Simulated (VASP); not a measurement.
# DFT+U run: k-point spacing (1/Å) in 6 materials

VASP 6.6.1, DFT+U run. Wanted: pressure within 0.5 GPa; gap within 0.02 eV; site moments within 0.02 μB; forces within 0.01 eV/Å.

How a row was found: one setting at a time is tightened, the rest of the input stays as it is, and the loosest value from which all tighter runs agree with the tightest within half of the tolerance is taken.

| Material | Functional | Pressure: k-point spacing (1/Å) | Gap: k-point spacing (1/Å) | Site moments: k-point spacing (1/Å) | Forces: k-point spacing (1/Å) |
|---|---|---|---|---|---|
| CoO (R3m) | r2SCAN+U | ≤ 0.6 | 0.35 | ≤ 0.6 | ≤ 0.6 |
| MnO (P6_3mc) | PBE+U | ≤ 0.6 | 0.35 | ≤ 0.6 | 0.45 |
| CoO (P3m1) | PBEsol+U | ≤ 0.6 | 0.35 | ≤ 0.6 | ≤ 0.6 |
| NiI₂ (R-3m) | PBEsol+U | 0.45 | 0.27 | ≤ 0.6 | 0.45 |
| MnO (Cm) | PBEsol+U | ≤ 0.6 | 0.35 | ≤ 0.6 | ≤ 0.6 |
| CoO (I4/mmm) | PBE+U | 0.35 | 0.3 | ≤ 0.6 | ≤ 0.6 |

A ≤ means that even the loosest run tried was enough; a > means that the value before the tightest run was still off, so the need isn't settled.

In 6 of the 6 materials the gap asks for a tighter value than the pressure.

Timing: 6 timed runs behind this (inputs of 4 to 6 atoms) needed 4.1 to 44 min of wall time each (median 15 min), on 4 MPI ranks of various AMD EPYC and Intel Xeon processors. The hosts were shared with other jobs.
